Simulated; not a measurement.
Runs of the program on TiO2. It takes space group P4_2/mnm (No. 136, tetragonal). The conventional cell has a = 4.600 Å, b = 4.600 Å, c = 2.959 Å, α = 90.00°, β = 90.00°, γ = 90.00°. Ti (site symmetry mmm) is surrounded by 6 O at 1.95 to 1.98 Å. O (site symmetry m2m) is surrounded by 3 Ti at 1.95 to 1.98 Å. The cell is a database's computed one.

```tsv
task	level	cutoff (eV)	basis error allowed	gap on the mesh (eV)	pressure (GPa)	largest force (eV/Å)
band structure	PBEsol	379	0.002 eV/atom	1.82	-2.8	0.07
band structure	PBE	379	0.002 eV/atom	1.86	4.2	-
single point	PBE	409	0.001 eV/atom	1.86	4.2	-
single point	PBEsol	410	0.001 eV/atom	1.82	-2.8	0.07
band structure	r2SCAN	379	0.002 eV/atom	(b)	-1.1	0.06
band structure	LDA	379	0.002 eV/atom	1.78	(a)	0.13
```

Alike in all rows: potentials or basis all-electron LAPW, scalar-relativistic; no spin polarisation; cell as given; k mesh 6 × 6 × 9; smearing fermi-dirac 0.05 eV.

Q: Estimate the missing entries.

A: (a) -8.8; (b) 2.19.

Caveats: an odd mesh through Γ misses points on the zone boundary, where band edges often lie (some runs).

Not every run made on this cell is shown here.

Wall times with 6 atoms in the input: LDA band structure, 8.5 s; PBEsol band structure, 8.7 s; PBE band structure, 9.6 s; r2SCAN band structure, 9.7 s; PBEsol single point, 14 s; PBE single point, 36 s. They ran on 4 threads of various AMD EPYC and Intel Xeon processors. This isn't a like-for-like benchmark. The hosts were shared with other jobs. The program was a development build.
